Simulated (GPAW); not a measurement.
Crystal: CsI.

```
CELL_PARAMETERS angstrom
4.56670 0.00000 0.00000
0.00000 4.56670 0.00000
0.00000 0.00000 4.56670
ATOMIC_POSITIONS crystal
Cs 0.00000 0.00000 0.00000
I 0.50000 0.50000 0.50000
```

```yaml
Program: GPAW 26.7.0
Task: relaxation of cell and atoms
Functional: PBEsol
Dispersion: D3(BJ)
Potentials_or_basis: PAW data sets generated in the run's folder for this functional
Cutoff: 600 eV
Basis: pw
k_mesh: 6 × 6 × 6
Occupations: fermi-dirac, width 0.05 eV
Spin: no spin polarisation
```

At the start: pressure -1.3 GPa; volume 47.62 Å³/atom.

How do energy, volume and symmetry change on relaxing?

Over 4 steps the energy falls by 23.5 meV/atom and the volume is 42.78 Å³/atom (-10.2 %); space group Pm-3m (No. 221, to 0.05 Å).

The path:
```tsv
step	energy change (eV)	largest force (eV/Å)	pressure (GPa)	volume (Å³)
1	0.0000	0.0000	-1.34	95.24
2	-0.0066	0.0000	-1.27	94.43
3	-0.0448	0.0000	0.40	83.26
4	-0.0471	0.0000	-0.07	85.55
```

Final structure:
```
Cs I
1.0
     4.40635    0.00000    0.00000
     0.00000    4.40635    0.00000
     0.00000    0.00000    4.40635
Cs I
1 1
Direct
  0.00000 0.00000 0.00000
  0.50000 0.50000 0.50000
```

Caveat: the real-space grid changes only in steps as the cell moves; the volume moved by -10 % from the deposited cell, more than functionals usually miss.

The PBEsol+D3(BJ) cell relaxation behind this (2 atoms in its input) took 60 s of wall time on one thread of Arm Neoverse V1. The host was shared with other jobs.
